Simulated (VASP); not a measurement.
# Cr (P6_3/mmc) in VASP: further runs

The runs below take Cr through single point, with PBEsol.

Program: VASP 6.6.1. These are calculated values, not measurements. Logs are shortened: lines on timing, memory, paths and dates and some standing lists are left out, and cuts for length are marked.

### Step 1. Starting point

Symmetry: P6_3/mmc, No. 194, hexagonal system. The conventional cell has a = 2.714 Å, b = 2.714 Å, c = 4.410 Å, α = 90.00°, β = 90.00°, γ = 120.00°. Around Cr (site symmetry -6m2) lie 12 Cr at 2.71 Å.

This isn't the form of Cr at room conditions, which is bcc.

### Step 2. Single point, PBEsol, collinear spin, ferromagnetic start

INCAR

```
SYSTEM = Cr
ADDGRID = .FALSE.
ALGO = Normal
EDIFF = 1E-4
ENCUT = 400
GGA = PS
ISIF = 2
ISMEAR = 1
ISPIN = 2
LASPH = .TRUE.
LCHARG = .FALSE.
LMAXMIX = 4
LORBIT = 11
LREAL = Auto
LWAVE = .FALSE.
MAGMOM = 3 3
NELM = 100
PREC = Normal
SIGMA = 0.1
```

KPOINTS

```
k-points
0
G
  15 15 8
  0 0 0
```

POSCAR

```
Cr
1.0
    2.7140000000      0.0000000000      0.0000000000
   -1.3570000000      2.3503929459      0.0000000000
    0.0000000000      0.0000000000      4.4100000000
Cr
2
Direct
    0.6666666667      0.3333333333      0.7500000000
    0.3333333333      0.6666666667      0.2500000000
```

Potentials or basis: VASP PAW PBE potentials, release 64 (Cr_pv).

The run is started by

```bash
cat potpaw_PBE.64/Cr_pv/POTCAR > POTCAR
mpirun -np 1 vasp_std > vasp.out
```

OUTCAR:

```text
SYSTEM = Cr
   EDIFF = 1E-4
   ENCUT = 400
   GGA = PS
   ISIF = 2
   ISMEAR = 1
   ISPIN = 2
   LASPH = .TRUE.
   LORBIT = 11
   LREAL = Auto
   NELM = 100
   PREC = Normal

 Found    135 irreducible k-points:

 Following reciprocal coordinates:
            Coordinates               Weight
  0.000000  0.000000  0.000000      1.000000
  0.066667 -0.000000  0.000000      6.000000
  0.133333  0.000000  0.000000      6.000000
  0.200000 -0.000000  0.000000      6.000000
  0.266667  0.000000  0.000000      6.000000
  0.333333  0.000000  0.000000      6.000000
   k-points           NKPTS =    135   k-points in BZ     NKDIM =    135   number of bands    NBANDS=     19
   number of dos      NEDOS =    301   number of ions     NIONS =      2
   total plane-waves  NPLWV =   4704
   dimension x,y,z NGX =    14 NGY =   14 NGZ =   24
   dimension x,y,z NGXF=    28 NGYF=   28 NGZF=   48
   ions per type =               2
   NGX,Y,Z   is equivalent  to a cutoff of   8.58,  8.58,  9.05 a.u.
   NGXF,Y,Z  is equivalent  to a cutoff of  17.15, 17.15, 18.09 a.u.
 SYSTEM =  Cr
   PREC   = normal    normal or accurate (medium, high low for compatibility)
   ISTART =      0    job   : 0-new  1-cont  2-samecut
   ICHARG =      2    charge: 1-file 2-atom 10-const
   ISPIN  =      2    spin polarized calculation?
   LNONCOLLINEAR =      F non collinear calculations
   LSORBIT =      F    spin-orbit coupling
   LASPH  =      T    aspherical Exc in radial PAW
   ENCUT  =  400.0 eV  29.40 Ry    5.42 a.u.   4.43  4.43  7.19*2*pi/ulx,y,z
   NELM   =    100;   NELMIN=  2; NELMDL= -5     # of ELM steps
   EDIFF  = 0.1E-03   stopping-criterion for ELM
   LREAL  =      T    real-space projection
   EDIFFG = 0.1E-02   stopping-criterion for IOM
   NSW    =      0    number of steps for IOM
   IBRION =     -1    ionic relax: 0-MD 1-quasi-New 2-CG
   NFREE  =      0    steps in history (QN), initial steepest desc. (CG)
   ISIF   =      2    stress and relaxation
   ISYM   =      2    0-nonsym 1-usesym 2-fastsym
   POTIM  = 0.5000    time-step for ionic-motion
   TEBEG  =    0.0;   TEEND  =   0.0 temperature during run
   PSTRESS=    0.0 pullay stress
   NELECT =      24.0000    total number of electrons
   NUPDOWN=      -1.0000    fix difference up-down
   EMIN   =  10.00;   EMAX   =-10.00  energy-range for DOS
   EFERMI =   0.00;   METHOD = LEGACY
   ISMEAR =     1;   SIGMA  =   0.10  broadening in eV -4-tet -1-fermi 0-gaus
   EFERMI_NEDOS =   21; number of points for ismear=-14 and -15
   IALGO  =     38    algorithm
   IMIX   =      4    mixing-type and parameters
     AMIX     =   0.40;   BMIX     =  1.00
     AMIX_MAG =   1.60;   BMIX_MAG =  1.00
  volume/ion in A,a.u.               =      14.07        94.92
  Fermi-wavevector in a.u.,A,eV,Ry     =   1.552681  2.934142 32.801180  2.410819
  Thomas-Fermi vector in A             =   2.657021
   LORBIT       =     11    0 simple, 1 ext, 2 COOP (PROOUT), +10 PAW based schemes
   GGA     = PS    functional components
   LHFCALC =     F    Hartree Fock is set to
   AEXX    =    0.0000 exact exchange contribution
   IVDW    =     0    specifies the selected vdW correction
   LEPSILON=     F    determine dielectric tensor
   LRPA    =     F    only Hartree local field effects (RPA)
 spin polarized calculation
 Methfessel and Paxton  Order N= 1 SIGMA  =   0.10
  energy-cutoff  :      400.00
  volume of cell :       28.13
 maximum number of plane-waves:       537
   NGX =  9   NGY =  9   NGZ = 15

 number of electron      23.9999961 magnetization       1.8296554

 Free energy of the ion-electron system (eV)
  ---------------------------------------------------
  ext. energy  EPLUGINS =         0.00000000
  ---------------------------------------------------
  free energy    TOTEN  =       -18.90585708 eV

  energy without entropy =      -18.90628403  energy(sigma->0) =      -18.90599940

 E-fermi :   8.1376     XC(G=0): -12.6932

 val. band max:        8.1362462398   @ k =   0.2667   0.2667   0.0000
 cond. band min:       8.1416693122   @ k =   0.2000  -0.0000   0.0000
 fundamental gap:      0.0054230724
 Fermi energy:         8.1376165701

 spin component 1

 k-point     1 :       0.0000    0.0000    0.0000
  band No.  band energies     occupation
      1     -35.1779      1.00000
      2     -34.8355      1.00000
      3     -34.8355      1.00000
      4     -34.7684      1.00000
      5     -34.7684      1.00000
      6     -34.6879      1.00000
[... 11 lines left out ...]
     18       9.5153     -0.00000
     19      14.9553      0.00000
[... 89 lines left out ...]
 k-point     6 :       0.3333    0.0000    0.0000
  band No.  band energies     occupation
      1     -35.1086      1.00000
      2     -35.0376      1.00000
      3     -35.0344      1.00000
      4     -34.9166      1.00000
      5     -34.8147      1.00000
      6     -34.7548      1.00000
[... 11 lines left out ...]
     18      14.9257      0.00000
     19      15.0241      0.00000

 [... further k-points ...]

 spin component 2

 k-point     1 :       0.0000    0.0000    0.0000
  band No.  band energies     occupation
      1     -34.4021      1.00000
      2     -33.9689      1.00000
      3     -33.9689      1.00000
      4     -33.9020      1.00000
      5     -33.9006      1.00000
      6     -33.9006      1.00000
[... 11 lines left out ...]
     18      10.3699      0.00000
     19      15.9483      0.00000
[... 89 lines left out ...]
 k-point     6 :       0.3333    0.0000    0.0000
  band No.  band energies     occupation
      1     -34.2554      1.00000
      2     -34.2488      1.00000
      3     -34.1760      1.00000
      4     -34.0517      1.00000
      5     -33.9701      1.00000
      6     -33.9477      1.00000
[... 11 lines left out ...]
     18      15.4750      0.00000
     19      15.9085      0.00000

 [... further k-points ...]

------------------------ aborting loop because EDIFF is reached ----------------------------------------

  FORCE on cell =-STRESS in cart. coord.  units (eV):
  Direction    XX          YY          ZZ          XY          YZ          ZX
  --------------------------------------------------------------------------------------
  -------------------------------------------------------------------------------------
  Total       -6.1330043     -6.1330043     -5.4194431      0.0000000     -0.0000000      0.0000000
  in kB     -349.2970732   -349.2970732   -308.6571436      0.0000000     -0.0000000      0.0000000
  external PRESSURE =    -335.7504300 kB  Pullay stress =       0.0000000 kB

 VOLUME and BASIS-vectors are now :
 -----------------------------------------------------------------------------
  energy-cutoff  :      400.00
  volume of cell :       28.13
      direct lattice vectors                 reciprocal lattice vectors
     2.714000000  0.000000000  0.000000000     0.368459838  0.212730387  0.000000000
    -1.357000000  2.350392946  0.000000000     0.000000000  0.425460773  0.000000000
     0.000000000  0.000000000  4.410000000     0.000000000  0.000000000  0.226757370

 POSITION                                       TOTAL-FORCE (eV/Angst)
 -----------------------------------------------------------------------------------
      1.35700      0.78346      3.30750         0.000000     -0.000000      0.000000
     -0.00000      1.56693      1.10250        -0.000000      0.000000      0.000000
 -----------------------------------------------------------------------------------
    total drift:                               -0.000000      0.000000     -0.000000

  FREE ENERGIE OF THE ION-ELECTRON SYSTEM (eV)
  ---------------------------------------------------
  free  energy   TOTEN  =       -18.9058570793 eV

  energy  without entropy=      -18.9062840273  energy(sigma->0) =      -18.90599940

 total charge

# of ion       s       p       d       tot
------------------------------------------
    1        0.375   6.283   4.054  10.712
    2        0.375   6.283   4.054  10.712
--------------------------------------------------
tot          0.751  12.566   8.108  21.424

 magnetization (x)

# of ion       s       p       d       tot
------------------------------------------
    1        0.001   0.024   0.818   0.843
    2        0.001   0.024   0.818   0.843
--------------------------------------------------
tot          0.002   0.048   1.637   1.687
```

OSZICAR:

```text
N       E                     dE             d eps       ncg     rms          rms(c)
DAV:   1     0.211559850607E+03    0.21156E+03   -0.12528E+04 10340   0.126E+03
DAV:   2    -0.142528900185E+02   -0.22581E+03   -0.22090E+03 10447   0.394E+02
DAV:   3    -0.212283727567E+02   -0.69755E+01   -0.68371E+01 10832   0.829E+01
DAV:   4    -0.213244314603E+02   -0.96059E-01   -0.96001E-01 13081   0.890E+00
DAV:   5    -0.213263331153E+02   -0.19017E-02   -0.19003E-02 11637   0.120E+00    0.194E+01
DAV:   6    -0.186978970771E+02    0.26284E+01   -0.17174E+01 10584   0.448E+01    0.544E+00
DAV:   7    -0.188973892390E+02   -0.19949E+00   -0.68748E-01 11166   0.756E+00    0.283E+00
DAV:   8    -0.189082891175E+02   -0.10900E-01   -0.27456E-02 12576   0.126E+00    0.105E+00
DAV:   9    -0.189047101454E+02    0.35790E-02   -0.99538E-03 11856   0.794E-01    0.349E-01
DAV:  10    -0.189056758993E+02   -0.96575E-03   -0.34844E-03 11160   0.387E-01    0.158E-01
DAV:  11    -0.189058242900E+02   -0.14839E-03   -0.21581E-04  9389   0.139E-01    0.670E-02
DAV:  12    -0.189058570793E+02   -0.32789E-04   -0.30311E-05  6015   0.535E-02
   1 F= -.18905857E+02 E0= -.18905999E+02  d E =0.426948E-03  mag=     1.8163
```

Run time: 43 s. Hardware: 1 thread of Intel Xeon Platinum 8488C (Sapphire Rapids), shared host; peak memory 0.16 GiB.

These settings aren't checked as converged: the numbers below hold their error.

Results:

* Free energy: -18.9059 eV
* Pressure: -33.6 GPa
* Band gap on the k mesh: none (metal or under the smearing width)
* Net moment: 1.83 μB per cell
* Site moments: Cr +0.84 μB
* Valence electrons inside the program's atomic spheres: Cr 10.71

Caveat: the pressure on the cell as given is tens of GPa; the PAW data sets were made with another functional, which shifts forces and pressure a little.

### Step 3. Single point, PBEsol, collinear spin, ferromagnetic start

INCAR

```
SYSTEM = Cr
ADDGRID = .FALSE.
ALGO = Normal
EDIFF = 1E-6
ENCUT = 600
GGA = PS
ISIF = 2
ISMEAR = 1
ISPIN = 2
LASPH = .TRUE.
LCHARG = .FALSE.
LMAXMIX = 4
LORBIT = 11
LREAL = .FALSE.
LWAVE = .FALSE.
MAGMOM = 3 3
NELM = 100
PREC = Accurate
SIGMA = 0.1
```

KPOINTS

```
k-points
0
G
  12 12 7
  0 0 0
```

POSCAR is that of step 2.

Potentials or basis: VASP PAW PBE potentials, release 64 (Cr_pv).

The run is started by

```bash
cat potpaw_PBE.64/Cr_pv/POTCAR > POTCAR
mpirun -np 1 vasp_std > vasp.out
```

OUTCAR:

```text
SYSTEM = Cr
   EDIFF = 1E-6
   ENCUT = 600
   GGA = PS
   ISIF = 2
   ISMEAR = 1
   ISPIN = 2
   LASPH = .TRUE.
   LORBIT = 11
   LREAL = .FALSE.
   NELM = 100
   PREC = Accurate

 Found     76 irreducible k-points:

 Following reciprocal coordinates:
            Coordinates               Weight
  0.000000  0.000000  0.000000      1.000000
  0.083333 -0.000000  0.000000      6.000000
  0.166667 -0.000000  0.000000      6.000000
  0.250000 -0.000000  0.000000      6.000000
  0.333333 -0.000000  0.000000      6.000000
  0.416667  0.000000  0.000000      6.000000
   k-points           NKPTS =     76   k-points in BZ     NKDIM =     76   number of bands    NBANDS=     19
   number of dos      NEDOS =    301   number of ions     NIONS =      2
   total plane-waves  NPLWV =  20736
   dimension x,y,z NGX =    24 NGY =   24 NGZ =   36
   dimension x,y,z NGXF=    48 NGYF=   48 NGZF=   72
   ions per type =               2
   NGX,Y,Z   is equivalent  to a cutoff of  14.70, 14.70, 13.57 a.u.
   NGXF,Y,Z  is equivalent  to a cutoff of  29.40, 29.40, 27.14 a.u.
 SYSTEM =  Cr
   PREC   = accura    normal or accurate (medium, high low for compatibility)
   ISTART =      0    job   : 0-new  1-cont  2-samecut
   ICHARG =      2    charge: 1-file 2-atom 10-const
   ISPIN  =      2    spin polarized calculation?
   LNONCOLLINEAR =      F non collinear calculations
   LSORBIT =      F    spin-orbit coupling
   LASPH  =      T    aspherical Exc in radial PAW
   ENCUT  =  600.0 eV  44.10 Ry    6.64 a.u.   5.42  5.42  8.81*2*pi/ulx,y,z
   NELM   =    100;   NELMIN=  2; NELMDL= -5     # of ELM steps
   EDIFF  = 0.1E-05   stopping-criterion for ELM
   LREAL  =      F    real-space projection
   EDIFFG = 0.1E-04   stopping-criterion for IOM
   NSW    =      0    number of steps for IOM
   IBRION =     -1    ionic relax: 0-MD 1-quasi-New 2-CG
   NFREE  =      0    steps in history (QN), initial steepest desc. (CG)
   ISIF   =      2    stress and relaxation
   ISYM   =      2    0-nonsym 1-usesym 2-fastsym
   POTIM  = 0.5000    time-step for ionic-motion
   TEBEG  =    0.0;   TEEND  =   0.0 temperature during run
   PSTRESS=    0.0 pullay stress
   NELECT =      24.0000    total number of electrons
   NUPDOWN=      -1.0000    fix difference up-down
   EMIN   =  10.00;   EMAX   =-10.00  energy-range for DOS
   EFERMI =   0.00;   METHOD = LEGACY
   ISMEAR =     1;   SIGMA  =   0.10  broadening in eV -4-tet -1-fermi 0-gaus
   EFERMI_NEDOS =   21; number of points for ismear=-14 and -15
   IALGO  =     38    algorithm
[... 33 lines left out ...]

 val. band max:        8.1405489149   @ k =   0.2500  -0.0000   0.0000
 cond. band min:       8.1444517206   @ k =   0.0000   0.0000   0.4286
 fundamental gap:      0.0039028057
 Fermi energy:         8.1434838924

 spin component 1

 k-point     1 :       0.0000    0.0000    0.0000
  band No.  band energies     occupation
      1     -35.1828      1.00000
      2     -34.8386      1.00000
      3     -34.8386      1.00000
      4     -34.7718      1.00000
      5     -34.7718      1.00000
      6     -34.6925      1.00000
[... 109 lines left out ...]
      6     -34.7913      1.00000
[... 11 lines left out ...]
     18      13.9707      0.00000
     19      14.9577      0.00000

 [... further k-points ...]

 spin component 2

 k-point     1 :       0.0000    0.0000    0.0000
  band No.  band energies     occupation
      1     -34.3840      1.00000
      2     -33.9541      1.00000
      3     -33.9541      1.00000
      4     -33.8861      1.00000
      5     -33.8861      1.00000
      6     -33.8832      1.00000
[... 109 lines left out ...]
      6     -33.9460      1.00000
[... 11 lines left out ...]
     18      14.5246      0.00000
     19      16.1597      0.00000

 [... further k-points ...]

------------------------ aborting loop because EDIFF is reached ----------------------------------------

  FORCE on cell =-STRESS in cart. coord.  units (eV):
  Direction    XX          YY          ZZ          XY          YZ          ZX
  --------------------------------------------------------------------------------------
  -------------------------------------------------------------------------------------
  Total       -5.8120910     -5.8120910     -5.1470031      0.0000000      0.0000000     -0.0000000
  in kB     -331.0198835   -331.0198835   -293.1406901      0.0000000      0.0000000     -0.0000000
  external PRESSURE =    -318.3934857 kB  Pullay stress =       0.0000000 kB

 VOLUME and BASIS-vectors are now :
 -----------------------------------------------------------------------------
  energy-cutoff  :      600.00
  volume of cell :       28.13
      direct lattice vectors                 reciprocal lattice vectors
     2.714000000  0.000000000  0.000000000     0.368459838  0.212730387  0.000000000
    -1.357000000  2.350392946  0.000000000     0.000000000  0.425460773  0.000000000
     0.000000000  0.000000000  4.410000000     0.000000000  0.000000000  0.226757370

 POSITION                                       TOTAL-FORCE (eV/Angst)
 -----------------------------------------------------------------------------------
      1.35700      0.78346      3.30750        -0.000000      0.000000      0.000000
     -0.00000      1.56693      1.10250         0.000000      0.000000      0.000000
 -----------------------------------------------------------------------------------
    total drift:                               -0.000000      0.000000     -0.000000

  FREE ENERGIE OF THE ION-ELECTRON SYSTEM (eV)
  ---------------------------------------------------
  free  energy   TOTEN  =       -18.8955880954 eV

  energy  without entropy=      -18.8957695492  energy(sigma->0) =      -18.89564858

 total charge

# of ion       s       p       d       tot
------------------------------------------
    1        0.376   6.281   4.055  10.713
    2        0.376   6.281   4.055  10.713
--------------------------------------------------
tot          0.752  12.563   8.111  21.426

 magnetization (x)

# of ion       s       p       d       tot
------------------------------------------
    1        0.001   0.025   0.838   0.864
    2        0.001   0.025   0.838   0.864
--------------------------------------------------
tot          0.002   0.050   1.676   1.728
```

OSZICAR:

```text
N       E                     dE             d eps       ncg     rms          rms(c)
DAV:   1     0.258246023719E+03    0.25825E+03   -0.15384E+04  5792   0.165E+03
DAV:   2    -0.126993982702E+02   -0.27095E+03   -0.26554E+03  5854   0.456E+02
DAV:   3    -0.212068676583E+02   -0.85075E+01   -0.82951E+01  6078   0.954E+01
DAV:   4    -0.213184127256E+02   -0.11155E+00   -0.11143E+00  7002   0.104E+01
DAV:   5    -0.213211093219E+02   -0.26966E-02   -0.26945E-02  6764   0.163E+00    0.193E+01
DAV:   6    -0.186910689571E+02    0.26300E+01   -0.17184E+01  5986   0.451E+01    0.544E+00
DAV:   7    -0.188889720940E+02   -0.19790E+00   -0.67939E-01  6319   0.784E+00    0.282E+00
DAV:   8    -0.188993097761E+02   -0.10338E-01   -0.30953E-02  6872   0.137E+00    0.101E+00
DAV:   9    -0.188944724738E+02    0.48373E-02   -0.10389E-02  6590   0.816E-01    0.337E-01
DAV:  10    -0.188953890434E+02   -0.91657E-03   -0.32497E-03  6343   0.444E-01    0.148E-01
DAV:  11    -0.188955495230E+02   -0.16048E-03   -0.18439E-04  8128   0.127E-01    0.730E-02
DAV:  12    -0.188955883923E+02   -0.38869E-04   -0.51017E-05  6391   0.693E-02    0.268E-02
DAV:  13    -0.188955875532E+02    0.83908E-06   -0.10199E-05  6793   0.253E-02    0.104E-02
DAV:  14    -0.188955880954E+02   -0.54220E-06   -0.91653E-07  3898   0.887E-03
   1 F= -.18895588E+02 E0= -.18895649E+02  d E =0.181454E-03  mag=     1.8676
```

stdout:

```text
POSCAR found type information on POSCAR Cr
 POSCAR found :  1 types and       2 ions
 scaLAPACK will be used
 -----------------------------------------------------------------------------
|                                                                             |
|                                                                             |
|     You enforced a specific xc type in the INCAR file but a different       |
|     I HOPE YOU KNOW WHAT YOU ARE DOING!                                     |
|                                                                             |
 -----------------------------------------------------------------------------

 LDA part: xc-table for (Slater+PW92), standard interpolation
 POSCAR, INCAR and KPOINTS ok, starting setup
 FFT: planning ... GRIDC
 FFT: planning ... GRID_SOFT
 FFT: planning ... GRID
 WAVECAR not read
 entering main loop
```

It took 53 s on 1 thread of Intel Xeon Platinum 8488C (Sapphire Rapids), shared host; peak memory 0.21 GiB.

The run converged, but some of its settings lie outside the range that counts as converged, so its numbers aren't taken as properties of the crystal.

Results:

```
Free energy                                           : -18.8956 eV
Pressure                                              : -31.8 GPa
Band gap on the k mesh                                : none (metal or under the smearing width)
Net moment                                            : 1.87 μB per cell
Site moments                                          : Cr +0.86 μB
Valence electrons inside the program's atomic spheres : Cr 10.71
```

Caveat: the pressure on the cell as given is tens of GPa; the PAW data sets were made with another functional, which shifts forces and pressure a little.
